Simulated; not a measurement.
**Ga$_{2}$Se$_{3}$: a faulty run and its cure**

The input below was meant for crystalline Ga$_{2}$Se$_{3}$, with PBE, plane waves and PAW.

```yaml
crystal:
  lattice:
    - [6.292790503, -11.007659063, 0.0]
    - [6.292790503, 11.007659063, 0.0]
    - [-3.9142101792, 0.0, 11.9614231155]
  atoms:
    - { symbol: Ga, position: [0.2131, 0.7267, 0.9967] }
    - { symbol: Ga, position: [0.7267, 0.2131, 0.4967] }
    - { symbol: Ga, position: [0.5798, 0.4202, 0.0] }
    - { symbol: Ga, position: [0.4202, 0.5798, 0.5] }
    - { symbol: Se, position: [0.6161, 0.1017, 0.1073] }
    - { symbol: Se, position: [0.1017, 0.6161, 0.6073] }
    - { symbol: Se, position: [0.2504, 0.414, 0.1116] }
    - { symbol: Se, position: [0.414, 0.2504, 0.6116] }
    - { symbol: Se, position: [0.9481, 0.7895, 0.1368] }
    - { symbol: Se, position: [0.7895, 0.9481, 0.6368] }
basis:
  ecutwfc: 420
kpoints:
  mp_grid: { grid: [2, 2, 2] }
hamiltonian:
  xc: pbe
scf:
  occupations: { method: gaussian, width: 0.1 }
  max_iter: 86
output:
  forces: true
  stress: true
  eigenvalues: true
```

Command:

```bash
dft run input.yaml --threads 2 --pin off --max-ram 5120MiB --backend cpu --events-out ev --progress --plain --runs-dir out
```

From the log (HF is the Harris–Foulkes energy, dr2 the density residual in eV):

```text
Pseudopotential: Ga, paw, valence charge 13, recommended cutoff 420 eV (normal)
Pseudopotential: Se, paw, valence charge 16, recommended cutoff 420 eV (normal)
Crystal: 10 atoms, lattice volume = 1657.109 Å³
Basis set: ecut = 420 eV, 32353 PW (Γ), exchange–correlation on 180×180×180 points (8 copies of the dense FFT grid, shifted against one another)
Bands: 89, of which v1, the nominal top of the filled ones, is band 74 counted from 1 (73 counted from 0)
Symmetry: 2 space group operations
Space group: Cc (ITA 9), of the structure as read, at distance tolerance 1.2e-4 Å
k-points: 6 of 8
Initial density: superposition of atomic densities, corrected by the library's trained network
SCF iter   1: HF=-47929.639948 eV  Δρ=2.87e-2  dr2=8.42e1
SCF iter   2: HF=-48040.302342 eV  Δρ=7.73e-2  dr2=5.77e2  recentre
SCF iter   3: HF=-47933.452008 eV  Δρ=2.73e-2  dr2=6.86e1
SCF iter   4: HF=-47933.856912 eV  Δρ=2.36e-2  dr2=5.26e1
   ...
iteration 35: the SCF's residuals had fallen too slowly under its mixing. It goes on by minimising its free energy, and can end on another state than longer mixing would; under `scf.algorithm: density_mixing` no SCF does so, but by `scf.convergence.dm_fallback`
SCF iter  42: HF=-47925.751762 eV  Δρ=1.44e-6  dr2=6.87e-8
SCF iter  43: F=-47925.751762 eV  HF=-47925.751762 eV  Δρ=4.57e-7  dr2=1.78e-8
SCF iter  44: F=-47925.751762 eV  HF=-47925.751762 eV  Δρ=4.57e-7  dr2=1.78e-8
SCF 1 converged in 44 iterations: F = -47925.751762 eV  dr2 = 1.78e-8
SCF converged after 44 iterations
Free energy (F): -47925.751762 eV
E sigma→0 (E₀):  -47925.435073 eV
Entropy (-TS):   -0.633378 eV (-63.338 meV/atom)
Fermi energy:    -3.411877 eV
--- Forces (eV/Å), atoms counted from 1 ---
  atom   1  Ga    -0.03580880     0.11938224     0.04471476
  atom   2  Ga    -0.03580880    -0.11938224     0.04471476
  atom   3  Ga     0.01768044     0.01373231     0.05035592
  atom   4  Ga     0.01768044    -0.01373231     0.05035592
  atom   5  Se    -0.14387604     0.25073807     0.12469113
  atom   6  Se    -0.14387604    -0.25073807     0.12469113
  atom   7  Se     0.36463322    -0.00641253     0.09112344
  atom   8  Se     0.36463322     0.00641253     0.09112344
  atom   9  Se    -0.20262108    -0.35258984    -0.31088479
  atom  10  Se    -0.20262108     0.35258984    -0.31088479
--- Stress (GPa, compression-positive) ---
       -0.767869       0.000000      -0.042694
        0.000000      -0.735192       0.000000
       -0.042694       0.000000      -0.625497
  P = ⅓ Tr σ = -0.7095 GPa (-7.095 kbar)
```

**Question.** What is the cause?
A. A cutoff far under the potentials' need
B. A total moment locked at a wrong value
C. Lattice vectors in bohr read as angstrom
D. A functional's name that the program doesn't know
E. An atom left out of the cell, with fixed occupations

**Answer.** C. Every length is 1.89 times too long, so the atoms are nearly free. The cure is the vectors in angstrom.

Fix (which also takes the mesh and smearing and iteration limit of the reference run):

```diff
 crystal:
   lattice:
-    - [6.292790503, -11.007659063, 0.0]
-    - [6.292790503, 11.007659063, 0.0]
-    - [-3.9142101792, 0.0, 11.9614231155]
+    - [3.33, -5.825, 0.0]
+    - [3.33, 5.825, 0.0]
+    - [-2.07131, 0.0, 6.32971]
 kpoints:
-  mp_grid: { grid: [2, 2, 2] }
+  mp_grid: { grid: [6, 6, 4] }
 scf:
-  occupations: { method: gaussian, width: 0.1 }
-  max_iter: 86
+  occupations: { method: gaussian, width: 0.02 }
```

Result of the mended run: a largest force of 0.484 eV/Å, a pressure of 3.04 GPa. The faulty run's energy lay 2.69 eV per atom higher.

Time of the mended run: 96 s on 2 threads of Intel(R) Xeon(R) Processor @ 2.50GHz (Skylake/Cascade Lake) (shared host), peak memory 1 GiB.